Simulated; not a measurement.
**NiO2: single point with PBE**

NiO2:

```
Ni O
1.0
     2.79878    0.00000    0.00000
    -1.39939    2.42382    0.00000
     0.00000    0.00000    4.61827
Ni O
1 2
Direct
  0.00000 0.00000 0.50000
  0.33333 0.66667 0.29396
  0.66667 0.33333 0.70604
```

The cell comes from a database or a generator and needn't be the stable form of this composition.

```yaml
Program: an electronic-structure code
Task: single point
Functional: PBE
Potentials_or_basis: built-in PAW
Cutoff: "420 eV (not typed: the program's choice for these potentials)"
k_mesh: 9 × 9 × 5
Occupations: fermi-dirac, width 0.05 eV
Spin: collinear spin, program default start
Fixed_moment: 0 μB
```

```
Pressure        : 2.9 GPa
Largest force   : 0.042 eV/Å
Net moment      : 0.00 μB per cell
Absolute moment : 0.00 μB per cell
```

Forces in eV/Å, atoms in the order of the input:
```
Ni   0.000  0.000  0.000
O    0.000  0.000  0.042
O    0.000  0.000 -0.042
```

Stress tensor (GPa, compression positive):
```
3.62 0.00 0.00
0.00 3.62 0.00
0.00 0.00 1.33
```

Run time: 1.1 s on 2 threads of Intel(R) Xeon(R) 6975P-C (Granite Rapids) (shared host), peak memory 0.35 GiB.

Caveat: the pressure holds a Pulay correction of +0.9 GPa for the finite cutoff; the total moment is fixed, so each spin has its own Fermi level; the thresholds are loose for stress.
